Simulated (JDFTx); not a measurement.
A run of JDFTx 1.7.0 (patched build) is set up as follows.

Contents of CsH.in:

```
lattice \
    0.0000000000     6.0244468853     6.0244468853 \
    6.0244468853     0.0000000000     6.0244468853 \
    6.0244468853     6.0244468853     0.0000000000
coords-type Lattice
ion Cs     0.0000000000     0.0000000000     0.0000000000 1
ion H      0.5000000000     0.5000000000     0.5000000000 1

ion-species pseudo/Cs.upf
ion-species pseudo/H.upf
elec-cutoff 36 288
elec-ex-corr gga-PBE
kpoint-folding 7 7 7
elec-smearing Fermi 0.0018374661
elec-n-bands 10
electronic-SCF nIterations 100 energyDiffThreshold 1e-09
electronic-minimize nIterations 30 energyDiffThreshold 1e-7
converge-empty-states yes
forces-output-coords Cartesian

dump-name run.$VAR
dump End Ecomponents EigStats BandEigs Kpoints Forces Stress
```

Potentials or basis: PseudoDojo-SR-PBE-0.5-standard.

The run is started by

```console
$ jdftx -c 1 -i CsH.in -o CsH.out
```

**Question.** What does it give for the Loewdin charges?

**Answer.** Cs +0.69; H -0.61 e.

**Question.** Predict the pressure.

**Answer.** 0.2 GPa.

**Question.** Predict the band gap on the k mesh.

**Answer.** 2.58 eV, direct.

Caveat: the empty levels aren't tightly converged; spin-orbit coupling is left out, which moves the levels of the heavy elements; an odd mesh through Γ misses points on the zone boundary, where band edges often lie.

Run time: the PBE single point behind this (2 atoms in its input) needed 1.9 min on one thread of Arm Neoverse V1. The host was shared, so the time is rough.
